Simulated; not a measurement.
**Substitutions in Co**

Level of theory: DFT PBE, scalar-relativistic, plane waves, PAW. Run with 420 eV cutoff, 18×18×6 k-mesh, Gaussian smearing of 0.10 eV, collinear spin.

Starting point, cell and atoms relaxed:

```cif
data_structure
_symmetry_space_group_name_H-M 'P 1'
_symmetry_Int_Tables_number 1
_cell_length_a 2.4916
_cell_length_b 2.4916
_cell_length_c 8.0933
_cell_angle_alpha 90.000
_cell_angle_beta 90.000
_cell_angle_gamma 120.000
_cell_volume 43.51
loop_
_atom_site_label
_atom_site_type_symbol
_atom_site_fract_x
_atom_site_fract_y
_atom_site_fract_z
_atom_site_occupancy
Co1 Co 0.00000 0.00000 0.00000 1
Co2 Co 0.33333 0.66667 0.25000 1
Co3 Co 0.00000 0.00000 0.50000 1
Co4 Co 0.66667 0.33333 0.75000 1
```

Each substitution replaces an element on all its sites; cell and atoms are then relaxed within the symmetry of the start. The crystals needn't be the stable forms of their compositions. Lengths are those of the primitive cell. Mesh and smearing follow each crystal's size and gap, and collinear spin was kept, from parallel moments, in Co alone; the others ran without spin polarisation.

Energies of formation count from the elements' standard states in the same functional (gases as molecules, bromine and mercury as crystals, carbon as graphite, phosphorus as black phosphorus), at zero temperature and without zero-point motion.

Spin-orbit coupling is left out, which matters for the bands and energies of heavy elements.

| change | formula | V (Å³/atom) | a (Å) | b (Å) | c (Å) | gap (eV) | space group | ΔH_f (eV/atom) | moment (μB/cell) |
| --- | --- | --- | --- | --- | --- | --- | --- | --- | --- |
| none | Co | 10.88 | 2.492 | 2.492 | 8.093 | metal | P6_3/mmc (194) | 0.004 | 6.52 |
| Co→Pb | Pb | 31.96 | 3.564 | 3.564 | 11.620 | metal | P6_3/mmc (194) | 0.005 | 0.00 |
| Co→Ir | Ir | 14.53 | 2.739 | 2.739 | 8.940 | metal | P6_3/mmc (194) | 0.037 | 0.00 |
| Co→Cd | Cd | 23.01 | 3.028 | 3.028 | 11.595 | metal | P6_3/mmc (194) | 0.003 | 0.00 |
| Co→Rh | Rh | 14.07 | 2.711 | 2.711 | 8.843 | metal | P6_3/mmc (194) | 0.019 | 0.00 |

Run times: 10 of the runs behind this needed 2.7 s to 5.8 min of wall time each (median 49 s), on 1 to 4 threads of Arm Neoverse V2 (where recorded). Launch command of the longest: `dft run input.yaml --threads 1 --pin off --max-ram 2560MiB --backend cpu --events-out ev --progress --plain --runs-dir out`. Some hosts were shared with other jobs. The program was a development build.
